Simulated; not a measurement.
# Structures of In$_{2}$O$_{3}$: which is lowest?

Plane-wave DFT with scalar-relativistic PAW potentials, cutoff 420 eV, Γ-centred meshes chosen by cell and gap, Gaussian smearing with energies taken to zero width. Every cell was relaxed (cell and atoms) in a run of its own, within the symmetry of its start. Functional: PBE.

Relaxed structures (starts from databases or built by putting these elements on another compound's sites):
A. Pn-3m, 10 atoms in the computed cell, a = 5.197 Å; sites (symmetry × multiplicity) In .-3m × 4, O -42.m × 6; start: built
B. P-3m1, 5 atoms in the computed cell, a = 3.434 Å, c = 6.364 Å; sites (symmetry × multiplicity) In 3m. × 2, O -3m. × 1 + 3m. × 2; start: built
C. R-3c, 10 atoms in the computed cell, a = 5.575 Å, c = 14.759 Å; sites (symmetry × multiplicity) In 3. × 12, O .2 × 18; start: database
D. P6/mmm, 5 atoms in the computed cell, a = 5.753 Å, c = 2.936 Å; sites (symmetry × multiplicity) In -6m2 × 2, O mmm × 3; start: built

Task: Rank them by energy. Could pressure change the order?

Result:
```tsv
structure	group	E − E(lowest) (meV/atom)	V (Å³/atom)	gap on mesh (eV)
C	R-3c	0.0	13.24	0.97
B	P-3m1	135	13.00	0.58
D	P6/mmm	281	16.83	0.25
A	Pn-3m	382	14.04	0.00
```

C is lowest, 135 meV/atom under B. The two lowest differ in volume by under 3 %, too little for a first-order estimate of what pressure does to that pair (other pairs aren't weighed here); with rigid cells even 3 % in favour of the higher one would need about 54 GPa. Other structures may lie lower than all of these, and vibrations aren't counted.

Run times: 4 timed runs behind this (PBE cell relaxation; inputs of 5 to 10 atoms) took 20 s to 1.8 min of wall time each, on 1 to 2 threads of Arm Neoverse V2 or Intel Xeon Platinum 8259CL (Skylake/Cascade Lake). Launch command of the longest: `dft run input.yaml --threads 1 --pin off --max-ram 2560MiB --backend cpu --events-out ev --progress --plain --runs-dir out`. The hosts were shared with other jobs. The program was a development build.
